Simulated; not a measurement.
# GdP: relaxation of cell and atoms with LDA+U

Crystal: GdP.

```xyz
2
Lattice="0.0000 2.8699 2.8699 2.8699 0.0000 2.8699 2.8699 2.8699 0.0000" Properties=species:S:1:pos:R:3 pbc="T T T"
Gd    0.0000    0.0000    0.0000
P     2.8699    2.8699    2.8699
```

The cell comes from a database or a generator and needn't be the stable form of this composition.

- Program: an electronic-structure code
- Task: relaxation of cell and atoms
- Functional: LDA
- Potentials or basis: built-in PAW
- Cutoff: 420 eV (not typed: the program's choice for these potentials)
- k mesh: 8 × 8 × 8
- Occupations: fermi-dirac, width 0.05 eV
- Spin: collinear spin, ferromagnetic start
- Starting moments: [7.0, 0.0] μB
- Hubbard terms: Gd f U = 2 eV
- Hubbard projectors: ortho-atomic (the default)
- Double counting: fll (the default)

```json
{"Relaxed volume": "22.03 Å³/atom", "Relaxed cell": "a = 3.965 Å, b = 3.965 Å, c = 3.965 Å, α = 60.00°, β = 60.00°, γ = 60.00°", "Space group after relaxing (to 0.05 Å)": "Fm-3m (No. 225)", "Energy gained by relaxing": "30.3 meV/atom", "Ionic steps": "6", "Pressure after relaxing": "0.0 GPa", "Band gap on the k mesh": "none (metal or under the smearing width)", "Net moment": "6.98 μB per cell", "Absolute moment": "7.15 μB per cell", "Site moments": "Gd +6.95; P -0.08 μB"}
```

Step by step:
```
step  energy change (eV)  largest force (eV/Å)  volume (Å³)
   1              0.0000                0.0000        47.28
   2             -0.0605                0.0000        44.39
   3             -0.0613                0.0000        44.03
   4             -0.0613                0.0000        44.06
   5             -0.0605                0.0000        44.06
   6             -0.0605                0.0000        44.06
```

Final structure:
```xyz
2
Lattice="0.0000 2.8034 2.8034 2.8034 0.0000 2.8034 2.8034 2.8034 0.0000" Properties=species:S:1:pos:R:3 pbc="T T T"
Gd    0.0000    0.0000    0.0000
P     2.8034    2.8034    2.8034
```

Levels at points of the mesh, in eV from the Fermi level:
Spin up:
```
             k point  band 11  band 12  band 13  band 14  band 15  band 16  band 17  band 18  band 19
  (0.00, 0.00, 0.00)    -4.85    -4.85     0.91     0.91     0.91     1.28     1.28     1.28     2.15
 (0.00, 0.00, -0.50)    -4.85    -4.80    -4.34    -2.14    -2.14     4.32     4.32     4.48     4.71
(0.00, -0.50, -0.50)    -4.89    -4.88    -2.13    -0.78    -0.13    -0.13     3.42     4.82     5.30
```
Spin down:
```csv
k point,band 6,band 7,band 8,band 9,band 10,band 11
"(0.00, 0.00, 0.00)",0.07,0.07,0.07,1.85,1.85,1.85
"(0.00, 0.00, -0.50)",-4.13,-1.94,-1.94,1.81,1.96,1.96
"(0.00, -0.50, -0.50)",-1.83,-0.42,-0.42,-0.36,2.04,2.04
```

Eigenvalues of the final occupation matrices:
```csv
site,spin,trace,eigenvalues
site 1,1,6.99,1.00 1.00 1.00 1.00 1.00 1.00 1.00
site 1,2,0.07,0.00 0.01 0.01 0.01 0.02 0.02 0.02
```

Wall time 16 s on 2 threads of Intel(R) Xeon(R) Platinum 8259CL CPU @ 2.50GHz (Skylake/Cascade Lake), with other jobs on the host, peak memory 0.47 GiB.

Caveat: the magnetic or orbital state may not be the lowest; the plane-wave basis is chosen anew once the cell has moved, so the energies of steps on either side of that aren't comparable; spin-orbit coupling is left out, which moves the levels of the heavy elements; a cell with one magnetic atom can't hold antiferromagnetic order, which such compounds often take; the PAW data sets come from PBE, with cores solved anew for the run's functional, which leaves a small shift of forces and pressure. The state reached can hang on the start; a lower one may exist.
